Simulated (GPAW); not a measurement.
**TbTe in GPAW: convergence with k mesh**

TbTe:

```
CELL_PARAMETERS angstrom
0.00000 3.05500 3.05500
3.05500 0.00000 3.05500
3.05500 3.05500 0.00000
ATOMIC_POSITIONS crystal
Tb 0.00000 0.00000 0.00000
Te 0.50000 0.50000 0.50000
```

| Item | Value |
| --- | --- |
| Program | GPAW 26.7.0 |
| Task | convergence study |
| Functional | PBE |
| Potentials or basis | GPAW PAW data sets (gpaw-data 1.2.1) |
| Cutoff | 800 eV |
| Basis | pw |
| k mesh | 2 × 2 × 2 |
| Occupations | fermi-dirac, width 0.05 eV |
| Spin | collinear spin, ferromagnetic start |
| Starting moments | [6.0, 0.0] μB |

These are the settings of the first run; the series varies k mesh, with any setting tied to it.

Hardware: 1 thread of Arm Neoverse V1, with other jobs on the host.

Question: The values tried are 2 × 2 × 2, 3 × 3 × 3, 4 × 4 × 4, 5 × 5 × 5, 6 × 6 × 6, 7 × 7 × 7, 8 × 8 × 8, 10 × 10 × 10, loosest first. From which on does the largest site moment stay within 0.02 μB of the tightest run that finished?

Answer: From 6 × 6 × 6 on.

```tsv
k mesh	energy less the tightest run, at zero smearing (meV/atom)	pressure (GPa)	largest site moment (μB)	SCF cycles	CPU time (s)	peak memory (GiB)
2 × 2 × 2	184.46	5.88	5.62	18	30	0.22
3 × 3 × 3	-16.94	4.38	5.51	16	31	0.22
4 × 4 × 4	7.64	4.20	5.51	19	61	0.23
5 × 5 × 5	-1.61	3.93	5.58	18	72	0.24
6 × 6 × 6	-2.67	3.93	5.56	17	100	0.26
7 × 7 × 7	-0.99	3.97	5.56	17	120	0.27
8 × 8 × 8	-0.40	3.99	5.55	16	170	0.3
10 × 10 × 10	0.00	4.00	5.55	18	280	0.36
```

Against the tightest run, the energy stays within 1 meV/atom from 7 × 7 × 7 on; the pressure stays within 0.1 GPa from 5 × 5 × 5 on. Meshes of other sizes hit other points, so gaps and Fermi surfaces needn't settle smoothly. The tightest run that finished is the yardstick and may itself not be fully converged.

Caveat, for the tightest run too: one-centre terms of the f shell are cut off; the magnetic or orbital state may not be the lowest; spin-orbit coupling is left out, which moves the levels of the heavy elements; without U or exact exchange the f levels are misplaced, which can close gaps and shift moments and volumes. The state reached can hang on the start; a lower one may exist.
